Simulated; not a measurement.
What is wrong with this input? (TiO)

The input below was meant for crystalline TiO, with PBEsol, plane waves and PAW.

```yaml
crystal:
  lattice:
    - [1.6039347999, 0.0, 0.0]
    - [-0.8019673999, 1.3890482827, 0.0]
    - [0.0, 0.0, 1.7133163729]
  atoms:
    - { symbol: Ti, position: [0.6666666667, 0.3333333333, 0.0] }
    - { symbol: O, position: [0.0, 0.0, 0.5] }
basis:
  ecutwfc: 420
kpoints:
  mp_grid: { grid: [18, 18, 14] }
hamiltonian:
  xc: pbesol
scf:
  occupations: { method: gaussian, width: 0.1 }
  max_iter: 73
output:
  forces: true
  stress: true
  eigenvalues: true
```

Command:

```bash
dft run input.yaml --threads 1 --pin off --max-ram 2560MiB --backend cpu --events-out ev --progress --plain --runs-dir out
```

From the log (HF is the Harris–Foulkes energy, dr2 the density residual in eV):

```text
Basis set: ecut = 420 eV, 71 PW (Γ), exchange–correlation on 24×24×24 points (8 copies of the dense FFT grid, shifted against one another)
Bands: 13, of which v1, the nominal top of the filled ones, is band 9 counted from 1 (8 counted from 0)
Symmetry: 12 space group operations
Space group: P-6m2 (ITA 187), of the structure as read, at distance tolerance 1.6e-5 Å
k-points: 296 of 4536 (time reversal used)
PAW frozen core: Ti, regenerated for the run's functional, and the local potential with it (the file was generated under x = pbe(κ = 0.804, μ = 0.2195), c = pbe(β = 0.0667))
PAW frozen core: O, regenerated for the run's functional, and the local potential with it (the file was generated under x = pbe(κ = 0.804, μ = 0.2195), c = pbe(β = 0.0667))
Initial density: superposition of atomic densities, corrected by the library's trained network
SCF iter   1: HF=-2968.114807 eV  Δρ=2.78e0  dr2=1.56e2
SCF iter   2: HF=-2926.381593 eV  Δρ=7.31e-1  dr2=6.85e0
SCF iter   3: HF=-2922.191979 eV  Δρ=2.69e-1  dr2=1.25e0
SCF iter   4: HF=-2921.877127 eV  Δρ=9.47e-2  dr2=1.36e-1
   ...
SCF iter   7: HF=-2921.826670 eV  Δρ=3.09e-4  dr2=1.11e-6
SCF iter   8: HF=-2921.826653 eV  Δρ=2.36e-5  dr2=8.25e-9
SCF iter   9: F=-2921.826653 eV  HF=-2921.826653 eV  Δρ=6.45e-7  dr2=5.22e-12
SCF 1 converged in 9 iterations: F = -2921.826653 eV  dr2 = 5.22e-12
SCF converged after 9 iterations
Free energy (F): -2921.826653 eV
E sigma→0 (E₀):  -2921.825559 eV
Entropy (-TS):   -0.002188 eV (-1.094 meV/atom)
Fermi energy:    83.100347 eV
--- Forces (eV/Å), atoms counted from 1 ---
  atom   1  Ti     0.00000000    -0.00000000     0.00000000
  atom   2  O      0.00000000    -0.00000000     0.00000000
--- Stress (GPa, compression-positive) ---
     8323.490772       0.000000       0.000000
        0.000000    8323.490772       0.000000
        0.000000       0.000000    9850.114690
  P = ⅓ Tr σ = 8832.3654 GPa (88323.654 kbar)
```

Task: What is the cause?
A. No empty bands beside a smearing
B. An atom listed twice
C. A total moment locked at a wrong value
D. Lattice vectors converted from bohr twice
E. A cutoff meant in rydberg typed as eV

Result: D. Every length is 0.529 of its true value, so the cell is crushed to 15 % of its volume. The cure is the vectors in angstrom.

Mended input, as a difference (which also takes the iteration limit of the reference run):

```diff
 crystal:
   lattice:
-    - [1.6039347999, 0.0, 0.0]
-    - [-0.8019673999, 1.3890482827, 0.0]
-    - [0.0, 0.0, 1.7133163729]
+    - [3.0309987015, 0.0, 0.0]
+    - [-1.5154993507, 2.6249218743, 0.0]
+    - [0.0, 0.0, 3.2377]
 scf:
-  max_iter: 73
```

The mended run converges, with no gap, a pressure of -40.40 GPa. The faulty run's energy lay 57.17 eV per atom higher.

Time of the mended run: 12 s on 1 thread of Intel(R) Xeon(R) Platinum 8259CL CPU @ 2.50GHz (Skylake/Cascade Lake), on a shared host, peak memory 0.48 GiB.

This form isn't the usual stable structure of the compound.